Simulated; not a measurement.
## MgS: the effect of functional

MgS:

```
CELL_PARAMETERS angstrom
4.03462 0.00000 0.00000
-2.01731 3.49409 0.00000
0.00000 0.00000 6.43229
ATOMIC_POSITIONS crystal
S 0.66667 0.33333 0.87924
S 0.33333 0.66667 0.37924
Mg 0.33333 0.66667 0.99575
Mg 0.66667 0.33333 0.49575
```

The cell comes from a database or a generator and needn't be the stable form of this composition.

Alike in all runs:

| Item | Value |
| --- | --- |
| Program | unnamed code |
| Task | band structure |
| Potentials or basis | all-electron LAPW, scalar-relativistic |
| Basis error allowed | 0.002 eV/atom |
| k mesh | 8 × 8 × 4 |
| Occupations | fermi-dirac, width 0.05 eV |
| Spin | no spin polarisation |

| functional | cutoff | gap on the mesh (eV) | pressure (GPa) | largest force (eV/Å) |
| --- | --- | --- | --- | --- |
| PBEsol | 192 eV (chosen from the basis error) | 3.27 | -0.3 | 0.04 |
| LDA | 192 eV (chosen from the basis error) | 3.15 | -2.1 | 0.05 |
| r2SCAN | 191 eV (chosen from the basis error) | ? | ? | ? |

Problem. What does the run with functional r2SCAN give?

Solution. gap on the mesh 4.12 eV; pressure 0.0 GPa; largest force 0.05 eV/Å.

Wall time of the runs with 4 atoms in the input: LDA band structure, 13 s; PBEsol band structure, 14 s; r2SCAN band structure, 16 s. They ran on 2 threads of Arm Neoverse V1. The times give a sense of scale, and aren't a controlled comparison. The hosts were shared, and the program was a development build.
